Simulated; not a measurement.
Take a crystal in which As has been replaced by P on all its sites, with the cell rescaled by a rough guess (in some cases also distorted within its space group) and nothing relaxed:

```cif
data_structure
_symmetry_space_group_name_H-M 'P 1'
_symmetry_Int_Tables_number 1
_cell_length_a 4.0370
_cell_length_b 4.0370
_cell_length_c 4.0370
_cell_angle_alpha 60.000
_cell_angle_beta 60.000
_cell_angle_gamma 60.000
_cell_volume 46.52
loop_
_atom_site_label
_atom_site_type_symbol
_atom_site_fract_x
_atom_site_fract_y
_atom_site_fract_z
_atom_site_occupancy
Sn1 Sn 0.00000 0.00000 0.00000 1
P1 P 0.50000 0.50000 0.50000 1
```

The calculation used DFT PBEsol, scalar-relativistic, plane waves, PAW.

Cutoff 420 eV; k points 12×12×12 on the computed 2-atom cell (Γ-centred); Gaussian smearing, width 0.10 eV; no spin polarisation.

(1) Will this cell want to expand or contract, and how hard?

(2) Is it a metal on this mesh?

(3) What is its energy against the elements in their standard states?

## Answers

(1) The pressure is -6.9 GPa (positive in compression), so the cell would contract.

(2) Yes, a band crosses the Fermi level.

(3) -0.017 eV/atom at this unrelaxed geometry, with the elements in the same functional.

Cost: 3 timed runs behind this (inputs of 2 to 4 atoms) took 1.3 to 24 s of wall time each, on 1 to 4 threads (processor not recorded). Of these: PBEsol single point, 1.3 s on one thread. The program was a development build.
